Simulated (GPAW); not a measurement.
The system is SnAs.

```
Sn As
1.0
     0.00000    2.84050    2.84050
     2.84050    0.00000    2.84050
     2.84050    2.84050    0.00000
Sn As
1 1
Direct
  0.00000 0.00000 0.00000
  0.50000 0.50000 0.50000
```

| Quantity | Value |
| --- | --- |
| Program | GPAW 26.7.0 |
| Task | relaxation of cell and atoms |
| Functional | PBE |
| Potentials or basis | GPAW PAW data sets (gpaw-data 1.2.1) |
| Cutoff | 600 eV |
| Basis | pw |
| k mesh | 8 × 8 × 8 |
| Occupations | fermi-dirac, width 0.05 eV |
| Spin | no spin polarisation |

At the start: pressure 4.7 GPa; volume 22.92 Å³/atom.

Q: How do energy, volume and symmetry change on relaxing?

A: Over 3 steps the energy falls by 20.9 meV/atom and the volume is 24.35 Å³/atom (+6.3 %); space group Fm-3m (No. 225, to 0.05 Å).

Step by step:
| step | energy change (eV) | largest force (eV/Å) | pressure (GPa) | volume (Å³) |
| --- | --- | --- | --- | --- |
| 1 | 0.0000 | 0.0000 | 4.65 | 45.84 |
| 2 | -0.0168 | 0.0000 | 3.51 | 46.50 |
| 3 | -0.0418 | 0.0000 | 0.19 | 48.71 |

Final structure:
```
CELL_PARAMETERS angstrom
0.00000 2.89860 2.89860
2.89860 0.00000 2.89860
2.89860 2.89860 0.00000
ATOMIC_POSITIONS crystal
Sn 0.00000 0.00000 0.00000
As 0.50000 0.50000 0.50000
```

Caveat: the real-space grid changes only in steps as the cell moves.

Timing: the PBE cell relaxation behind this (2 atoms in its input) needed 51 s of wall time on one thread of Arm Neoverse V1. The host was shared with other jobs.
